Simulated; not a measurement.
# LaZn: the crystal squeezed far

How does LaZn answer strong compression? Methods of the runs shown: PAW. Its runs: volume scaled by 1 (PAW); volume scaled by 0.65 (PAW); volume scaled by 0.6 (PAW); volume scaled by 0.45 (PAW).

Computed with an electronic-structure code (DFT, PBE, PAW with the program's default frozen-core files, scalar-relativistic, unless a step's input says otherwise).

### 1 The system as given

The structure is cubic, space group Pm-3m (No. 221). The conventional cell has a = 3.750 Å, b = 3.750 Å, c = 3.750 Å, α = 90.00°, β = 90.00°, γ = 90.00°. La (site symmetry m-3m) has 8 Zn at 3.25 Å as nearest neighbours. Zn (site symmetry m-3m) is surrounded by 8 La at 3.25 Å.

As a file:

```
La Zn
1.0
     3.75000    0.00000    0.00000
     0.00000    3.75000    0.00000
     0.00000    0.00000    3.75000
La Zn
1 1
Direct
  0.50000 0.50000 0.50000
  0.00000 0.00000 0.00000
```

Whether this phase is the stable one at these pressures isn't tested.

Atoms are numbered in the order of the input: La1, Zn2.

### 2 Volume scaled by 1, PAW

input.yaml

```yaml
crystal:
  lattice:
    - [3.75, 0.0, 0.0]
    - [0.0, 3.75, 0.0]
    - [0.0, 0.0, 3.75]
  atoms:
    - { symbol: La, position: [0.5, 0.5, 0.5] }
    - { symbol: Zn, position: [0.0, 0.0, 0.0] }
kpoints:
  mp_grid: { grid: [10, 10, 10] }
  band_path:
    path:
      - [0.0, 0.0, 0.0]
      - [0.0, 0.5, 0.0]
      - [0.5, 0.5, 0.0]
      - [0.0, 0.0, 0.0]
      - [0.5, 0.5, 0.5]
      - [0.0, 0.5, 0.0]
      - [0.5, 0.5, 0.5]
      - [0.5, 0.5, 0.0]
    npoints: 6
scf:
  occupations: { method: fermi_dirac, width: 0.05 }
hamiltonian:
  xc: pbe
  pseudopotentials: { kind: paw }
output:
  forces: true
  stress: true
  eigenvalues: true
  populations: true
  write_density: true
  write_potential: true
  elf: true
  volumetric_format: npy
```

Command:

```console
$ dft run input.yaml --threads 1 --pin off --max-ram 2048MiB --backend cpu --events-out ev --progress --plain --runs-dir out
```

Standard output, shortened:

```text
La: projections on atomic orbitals take those of the free atom [Kr 4d10] 4f0 5s2 5p6 5d1 6s2, of charge +0.00 (hamiltonian.pseudopotentials.projection_atoms); the dataset's partial waves leave at most 1.9e-5 of an orbital's norm unspanned inside its sphere
[...]
Pseudopotentials: kind: paw
Pseudopotential: La, paw, valence charge 11, recommended cutoff 420 eV (normal)
Pseudopotential: Zn, paw, valence charge 12, recommended cutoff 420 eV (normal)
Functional definition: PBE
[...]
Crystal: 2 atoms, lattice volume = 52.734 Å³
Basis set: ecut = 420 eV, 1021 PW (Γ), exchange–correlation on 54×54×54 points (8 copies of the dense FFT grid, shifted against one another)
Bands: 16, of which v1, the nominal top of the filled ones, is band 12 counted from 1 (11 counted from 0)
Symmetry: 48 space group operations
Space group: Pm-3m (ITA 221), of the structure as read, at distance tolerance 3.8e-5 Å
k-points: 56 of 1000
[...]
SCF iter   1: F=—  HF=-9569.764286 eV  |F-HF|=—  |Δ(HF+E_count)|=         —  Δρ=1.17e-3  dr2=4.18e-4  ethr=1.77e-3  ⟨swp⟩=4.6  Hψ=3928  notcnv=0
[...]
SCF iter   6: F=-9569.763748 eV  HF=-9569.763748 eV  |F-HF|=5.28e-9  |Δ(HF+E_count)|=   1.52e-7  Δρ=7.62e-6  dr2=2.60e-8  ethr=4.35e-10  ⟨swp⟩=9.1  Hψ=6207  notcnv=0
[...]
NSCF: frozen V_eff on 43 k-points
SCF converged after 6 iterations
Free energy (F): -9569.763748 eV
[...]
E sigma→0 (E₀):  -9569.754600 eV
Entropy (-TS):   -0.018295 eV (-9.148 meV/atom)
Fermi energy:    10.798632 eV
[...]
--- Forces (eV/Å), atoms counted from 1 ---
  atom   1  La     0.00000000    -0.00000000     0.00000000
  atom   2  Zn     0.00000000    -0.00000000    -0.00000000
[...]
--- Stress (GPa, compression-positive) ---
        0.533712      -0.000000       0.000000
        0.000000       0.533712       0.000000
       -0.000000       0.000000       0.533712
  P = ⅓ Tr σ = 0.5337 GPa (5.337 kbar)
--- Band table (eV; the first three rows and the last of 56) ---
  k-point 0: bands = ["-22.0345", "-5.3970", "-5.3970", "-5.3970", "3.7573", "3.7573", "3.8986", "3.8986", "3.8986", "4.7363", "10.3805", "10.3805", "12.4666", "12.4666", "12.4666", "12.6051"]
[...]
--- Löwdin populations: 2 sites ---
  site symbol       q [e]
     0     La     11.7094
     1     Zn     11.0407
  spilling = 0.010863 (of n_electrons = 23.000000)
```

It took 5.1 s on 1 thread of Arm Neoverse V1, shared host; peak memory 0.35 GiB.

In short: pressure 0.53 GPa; no gap.

At the corners of the path (eV, zero at the Fermi level):

| point | band 9 | band 10 | band 11 | band 12 | band 13 | band 14 | band 15 |
| --- | --- | --- | --- | --- | --- | --- | --- |
| Γ | -6.90 | -6.06 | -0.42 | -0.42 | 1.67 | 1.67 | 1.67 |
| X | -6.86 | -3.33 | -2.57 | 0.08 | 1.14 | 1.14 | 1.52 |
| M | -6.79 | -4.24 | 0.33 | 0.46 | 0.46 | 1.64 | 1.79 |
| Γ | -6.90 | -6.06 | -0.42 | -0.42 | 1.67 | 1.67 | 1.67 |
| R | -6.79 | -2.11 | -2.11 | -2.11 | -1.63 | 1.83 | 1.83 |
| X | -6.86 | -3.33 | -2.57 | 0.08 | 1.14 | 1.14 | 1.52 |
| R | -6.79 | -2.11 | -2.11 | -2.11 | -1.63 | 1.83 | 1.83 |
| M | -6.79 | -4.24 | 0.33 | 0.46 | 0.46 | 1.64 | 1.79 |

Density in a lattice plane of the grid's cell (edges 3.75 and 3.75 Å, at 0.000 of the third edge), which holds Zn.

Ten even steps from '0' (0.08 e/Å³) to '9' (45.62 e/Å³):
```
642100000000000000000124
211000000000000000000011
000000000000000000000000
000000000000000000000000
000000000000000000000000
000000000000000000000000
000000000000000000000000
000000000000000000000000
000000000000000000000000
000000000000000000000000
000000000000000000000000
000000000000000000000000
000000000000000000000000
000000000000000000000000
000000000000000000000000
000000000000000000000000
000000000000000000000000
211000000000000000000011
642100000000000000000124
973100000000000000000137
```
Columns run along the first of these edges and rows up along the second, over one cell in 24 and 20 even steps from the bottom left corner. Atoms in the plane (fractional): Zn at (0.00, 0.00).

ELF in the same plane.

Values, 12 rows by 12 columns:
```
0.00 0.03 0.15 0.23 0.34 0.45 0.47 0.45 0.34 0.23 0.15 0.03
0.10 0.15 0.22 0.27 0.37 0.40 0.40 0.40 0.37 0.27 0.22 0.15
0.22 0.23 0.27 0.34 0.34 0.29 0.27 0.29 0.34 0.34 0.27 0.23
0.32 0.34 0.37 0.34 0.26 0.19 0.16 0.19 0.26 0.34 0.37 0.34
0.46 0.45 0.40 0.29 0.19 0.12 0.10 0.12 0.19 0.29 0.40 0.45
0.50 0.47 0.40 0.27 0.16 0.10 0.09 0.10 0.16 0.27 0.40 0.47
0.46 0.45 0.40 0.29 0.19 0.12 0.10 0.12 0.19 0.29 0.40 0.45
0.32 0.34 0.37 0.34 0.26 0.19 0.16 0.19 0.26 0.34 0.37 0.34
0.22 0.23 0.27 0.34 0.34 0.29 0.27 0.29 0.34 0.34 0.27 0.23
0.10 0.15 0.22 0.27 0.37 0.40 0.40 0.40 0.37 0.27 0.22 0.15
0.00 0.03 0.15 0.23 0.34 0.45 0.47 0.45 0.34 0.23 0.15 0.03
0.00 0.00 0.10 0.22 0.32 0.46 0.50 0.46 0.32 0.22 0.10 0.00
```
Columns run along the first of these edges and rows up along the second, over one cell in 12 and 12 even steps from the bottom left corner. Atoms in the plane (fractional): Zn at (0.00, 0.00).

Both are smooth fields of the valence electrons: close to the nuclei they are not physical.

Maxima of ELF outside the ion cores: 0.50 between the atoms, 1.8 Å from Zn.

### 3 Volume scaled by 0.65, PAW

input.yaml: that of step 2 with these lines changed.

```diff
@@ -2,5 +2,5 @@
   lattice:
-    - [3.75, 0.0, 0.0]
-    - [0.0, 3.75, 0.0]
-    - [0.0, 0.0, 3.75]
+    - [3.248396645, 0.0, 0.0]
+    - [0.0, 3.248396645, 0.0]
+    - [0.0, 0.0, 3.248396645]
   atoms:
@@ -31,5 +31 @@
   populations: true
-  write_density: true
-  write_potential: true
-  elf: true
-  volumetric_format: npy
```

Command:

```console
$ dft run input.yaml --threads 1 --pin off --max-ram 2048MiB --backend cpu --events-out ev --progress --plain --runs-dir out
```

Standard output, shortened:

```text
La: projections on atomic orbitals take those of the free atom [Kr 4d10] 4f0 5s2 5p6 5d1 6s2, of charge +0.00 (hamiltonian.pseudopotentials.projection_atoms); the dataset's partial waves leave at most 1.9e-5 of an orbital's norm unspanned inside its sphere
[...]
[... 4 set-up lines as earlier in the session ...]
[...]
Crystal: 2 atoms, lattice volume = 34.277 Å³
Basis set: ecut = 420 eV, 691 PW (Γ), exchange–correlation on 48×48×48 points (8 copies of the dense FFT grid, shifted against one another)
Bands: 16, of which v1, the nominal top of the filled ones, is band 12 counted from 1 (11 counted from 0)
[... 1 set-up line as earlier in the session ...]
Space group: Pm-3m (ITA 221), of the structure as read, at distance tolerance 3.2e-5 Å
[...]
NSCF: frozen V_eff on 43 k-points
SCF converged after 6 iterations
Free energy (F): -9567.743277 eV
[...]
E sigma→0 (E₀):  -9567.737271 eV
Entropy (-TS):   -0.012012 eV (-6.006 meV/atom)
Fermi energy:    17.584469 eV
[...]
--- Forces (eV/Å), atoms counted from 1 ---
  atom   1  La     0.00000000    -0.00000000    -0.00000000
  atom   2  Zn    -0.00000000     0.00000000     0.00000000
[...]
--- Stress (GPa, compression-positive) ---
       48.750710       0.000000       0.000000
       -0.000000      48.750710       0.000000
        0.000000       0.000000      48.750710
  P = ⅓ Tr σ = 48.7507 GPa (487.507 kbar)
--- Band table (eV; the first three rows and the last of 56) ---
  k-point 0: bands = ["-14.7381", "2.5495", "2.5495", "2.5495", "9.3904", "9.3904", "9.8790", "9.8790", "9.8790", "10.8964", "16.6893", "16.6893", "20.3451", "20.3451", "20.3451", "20.4184"]
[...]
--- Löwdin populations: 2 sites ---
  site symbol       q [e]
     0     La     12.1484
     1     Zn     10.7023
  spilling = 0.006492 (of n_electrons = 23.000000)
```

It took 3.4 s on 1 thread of Arm Neoverse V1, shared host; peak memory 0.34 GiB.

In short: pressure 48.75 GPa; no gap.

### 4 Volume scaled by 0.6, PAW

input.yaml: that of step 3 with these lines changed.

```diff
@@ -2,5 +2,5 @@
   lattice:
-    - [3.248396645, 0.0, 0.0]
-    - [0.0, 3.248396645, 0.0]
-    - [0.0, 0.0, 3.248396645]
+    - [3.1628724949, 0.0, 0.0]
+    - [0.0, 3.1628724949, 0.0]
+    - [0.0, 0.0, 3.1628724949]
   atoms:
@@ -31 +31,5 @@
   populations: true
+  write_density: true
+  write_potential: true
+  elf: true
+  volumetric_format: npy
```

Command:

```console
$ dft run input.yaml --threads 1 --pin off --max-ram 2048MiB --backend cpu --events-out ev --progress --plain --runs-dir out
```

Standard output, shortened:

```text
La: projections on atomic orbitals take those of the free atom [Kr 4d10] 4f0 5s2 5p6 5d1 6s2, of charge +0.00 (hamiltonian.pseudopotentials.projection_atoms); the dataset's partial waves leave at most 1.9e-5 of an orbital's norm unspanned inside its sphere
[...]
[... 4 set-up lines as earlier in the session ...]
[...]
Crystal: 2 atoms, lattice volume = 31.641 Å³
Basis set: ecut = 420 eV, 619 PW (Γ), exchange–correlation on 48×48×48 points (8 copies of the dense FFT grid, shifted against one another)
Bands: 16, of which v1, the nominal top of the filled ones, is band 12 counted from 1 (11 counted from 0)
[... 2 set-up lines as earlier in the session ...]
[...]
NSCF: frozen V_eff on 43 k-points
SCF converged after 6 iterations
Free energy (F): -9566.797159 eV
[...]
E sigma→0 (E₀):  -9566.792038 eV
Entropy (-TS):   -0.010242 eV (-5.121 meV/atom)
Fermi energy:    19.205272 eV
[...]
--- Forces (eV/Å), atoms counted from 1 ---
  atom   1  La     0.00000000    -0.00000000     0.00000000
  atom   2  Zn    -0.00000000     0.00000000     0.00000000
[...]
--- Stress (GPa, compression-positive) ---
       67.223188       0.000000       0.000000
        0.000000      67.223188       0.000000
        0.000000       0.000000      67.223188
  P = ⅓ Tr σ = 67.2232 GPa (672.232 kbar)
--- Band table (eV; the first three rows and the last of 56) ---
  k-point 0: bands = ["-13.2124", "4.3267", "4.3267", "4.3267", "10.6302", "10.6302", "11.2320", "11.2320", "11.2320", "12.5171", "18.1677", "18.1677", "22.1597", "22.1599", "22.1599", "22.1599"]
[...]
--- Löwdin populations: 2 sites ---
  site symbol       q [e]
     0     La     12.2293
     1     Zn     10.6300
  spilling = 0.006115 (of n_electrons = 23.000000)
```

Run time: 3.6 s. Hardware: 1 thread of Arm Neoverse V1, shared host; peak memory 0.33 GiB.

This run gives: pressure 67.22 GPa; no gap.

Density in a lattice plane of the grid's cell (edges 3.16 and 3.16 Å, at 0.000 of the third edge), which holds Zn.

Ten even steps from '0' (0.19 e/Å³) to '9' (45.38 e/Å³):
```
753100000000000000000135
321000000000000000000012
110000000000000000000001
000000000000000000000000
000000000000000000000000
000000000000000000000000
000000000000000000000000
000000000000000000000000
000000000000000000000000
000000000000000000000000
000000000000000000000000
000000000000000000000000
000000000000000000000000
000000000000000000000000
000000000000000000000000
000000000000000000000000
110000000000000000000001
321000000000000000000012
753100000000000000000135
974100000000000000000147
```
Columns run along the first of these edges and rows up along the second, over one cell in 24 and 20 even steps from the bottom left corner. Atoms in the plane (fractional): Zn at (0.00, 0.00).

ELF in the same plane.

Ten even steps from '0' (0.00) to '9' (0.48):
```
000013456789998765431000
000023556788888765532000
011234556777777765543211
223445566666566666554432
445555555544444555555554
555566554433333445566555
666666544333333344566666
888766543322222334566788
998875433222222233457889
999865433222222233456899
998875433222222233457889
888766543322222334566788
666666544333333344566666
555566554433333445566555
445555555544444555555554
223445566666566666554432
011234556777777765543211
000023556788888765532000
000013456789998765431000
000012456789998765421000
```
Columns run along the first of these edges and rows up along the second, over one cell in 24 and 20 even steps from the bottom left corner. Atoms in the plane (fractional): Zn at (0.00, 0.00).

Both are smooth fields of the valence electrons: close to the nuclei they are not physical.

Maxima of ELF outside the ion cores: 0.48 on the Zn–Zn line, 1.6 Å from Zn.

[end of part 1 of 2]
